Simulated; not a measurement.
The system is MnAlGe.

```
Ge Mn Al
1.0
     3.91400    0.00000    0.00000
     0.00000    3.91400    0.00000
     0.00000    0.00000    5.93300
Ge Mn Al
2 2 2
Direct
  0.00000 0.50000 0.72000
  0.50000 0.00000 0.28000
  0.50000 0.50000 0.00000
  0.00000 0.00000 0.00000
  0.00000 0.50000 0.27300
  0.50000 0.00000 0.72700
```

| Item | Value |
| --- | --- |
| Program | unnamed code |
| Task | single point |
| Functional | PBE |
| Potentials or basis | built-in PAW |
| Cutoff | 420 eV (not typed: the program's choice for these potentials) |
| k mesh | 7 × 7 × 5 |
| Occupations | fermi-dirac, width 0.05 eV |
| Spin | collinear spin, ferromagnetic start |
| Starting moments | [0.0, 0.0, 4.0, 4.0, 0.0, 0.0] μB |

On this cell: pressure -1.1 GPa; largest force 0.892 eV/Å; net moment 3.46 μB per cell; site moments Ge -0.05; Mn +1.76; Al -0.02 μB; band gap on the k mesh none (metal or under the smearing width).

The same run follows on a disturbed copy (atoms moved at random, drawn with an rms of 0.05 Å):

```xyz
6
Lattice="3.9140 0.0000 0.0000 0.0000 3.9140 0.0000 0.0000 0.0000 5.9330" Properties=species:S:1:pos:R:3 pbc="T T T"
Ge    0.0176    1.9729    4.3316
Ge    1.9636    0.0076    1.6509
Mn    1.9375    1.9837    0.0064
Mn   -0.0136   -0.0634    0.0286
Al   -0.0279    1.9243    1.6478
Al    2.0050   -0.0025    4.2902
```

Task: What changes?

Result: The energy (extrapolated to zero smearing) moves by +3.8 meV/atom; pressure -0.9 GPa; largest force 0.941 eV/Å; net moment 3.43 μB per cell; site moments Ge -0.04, -0.05; Mn +1.73, +1.72; Al -0.02 μB; band gap on the k mesh none (metal or under the smearing width).

Forces in eV/Å, atoms in the order of the input:
```
Ge  -0.042 -0.367 -0.624
Ge  -0.184 -0.049  0.377
Mn   0.098 -0.341  0.131
Mn   0.238  0.571 -0.119
Al   0.145  0.005  0.930
Al  -0.254  0.180 -0.695
```

Stress tensor (GPa, compression positive):
```
-0.18  0.01  0.50
 0.01  0.06  0.32
 0.50  0.32 -2.47
```

Run times: of two timed runs behind this (PBE single point; inputs of 6 atoms), the shorter took 9.8 s of wall time and the longer 68 s, on 2 threads of Arm Neoverse V2. Launch command: `dft run input.yaml --threads 2 --pin off --max-ram 5120MiB --backend cpu --events-out ev --progress --plain --runs-dir out`. The hosts were shared, and the program was a development build.
